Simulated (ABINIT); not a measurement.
NiPt in ABINIT: the effect of potentials

The system is NiPt.

```
Pt Ni
1.0
     2.70994    0.00000    0.00000
     0.00000    2.70994    0.00000
     0.00000    0.00000    3.57832
Pt Ni
1 1
Direct
  0.00000 0.00000 0.00000
  0.50000 0.50000 0.50000
```

The cell comes from a database or a generator and needn't be the stable form of this composition.

Alike in all runs:

* Program: ABINIT 10.8.3 (patched build)
* Task: single point
* Functional: PBEsol
* k mesh: 6 × 6 × 5
* Occupations: fermi-dirac, width 0.05 eV
* Spin: collinear spin, ferromagnetic start
* Starting moments: [0.0, 1.0] μB

Question: One run gave: pressure -4.9 GPa; moment 0.94 μB. Which potentials did it use?
A. PseudoDojo NC SR PBEsol v0.4.1 standard
B. JTH PAW PBE v2.0
C. PseudoDojo NC SR PBEsol v0.4 stringent

Answer: B.

```csv
potentials,cutoff,pressure (GPa),moment (μB)
PseudoDojo NC SR PBEsol v0.4.1 standard,1333 eV,-6.4,0.96
PseudoDojo NC SR PBEsol v0.4 stringent,1415 eV,-6.4,0.97
JTH PAW PBE v2.0,1116 eV,-4.9,0.94
```

Caveats: all runs use coarse meshes; small starting moments can end in a higher magnetic state in this program; the PAW data sets were made with another functional, which shifts forces and pressure a little (some runs).

The runs don't all hold the same shells in valence.

Timing: 3 timed runs behind this (PBEsol single point; inputs of 2 atoms) needed 1.8 to 2.6 min of wall time each, on one thread of Intel Xeon 6975P-C (Granite Rapids). Launch command: `abinit run.abi > log 2>&1`. The hosts were shared with other jobs.
